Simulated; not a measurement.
NiBi (P6_3/mmc): electronic heat capacity and spin susceptibility from the density of states

Computed with an electronic-structure code, DFT PBE, scalar-relativistic, plane waves, PAW.

Plane waves to 420 eV, a k mesh through Γ of 12×12×8 on the computed 4-atom cell and Gaussian smearing (0.10 eV); no spin polarisation.

Relaxed cell: P6_3/mmc, a = 4.183 Å, b = 4.183 Å, c = 5.248 Å, α = 90.00°, β = 90.00°, γ = 120.00°, 4 atoms in the primitive cell. Whether it is the stable form of this composition wasn't checked.

The density of states at the Fermi level is 2.878 states/eV in the cell of 4 atoms (2 formula units; both spins, tetrahedra on a 18×18×12 mesh).

Question: What Sommerfeld coefficient and Pauli susceptibility does this give?

Answer: Per formula unit N(E_F) = 1.439 states/eV. γ = (π²/3) k_B² N(E_F) N_A = 2.357 mJ/(mol K²) per state/eV, so γ = 3.4 mJ/(mol K²), a mole of formula units. χ_P = μ_B² N(E_F) N_A = 3.23×10⁻⁵ emu/mol per state/eV gives 4.7×10⁻⁵ emu/mol. This is the bare band result: a measured γ of the same phase is as a rule larger by a factor 1 + λ from phonons and spin fluctuations, the spin part of χ is larger by the Stoner factor, and a measured χ also holds orbital and core terms. N(E_F) at one energy is sensitive to the mesh where the density of states has sharp peaks.

Spin-orbit coupling is left out, which matters for the bands of heavy elements. Spin polarisation was left out, and a magnetic state may lie lower.

A ferromagnetic start lost its moments in a first run, so spin was left out; other magnetic orders weren't tried.

Timing: the PBE single point behind this (4 atoms in its input) took 63 s on one thread (processor not recorded). The program was a development build.
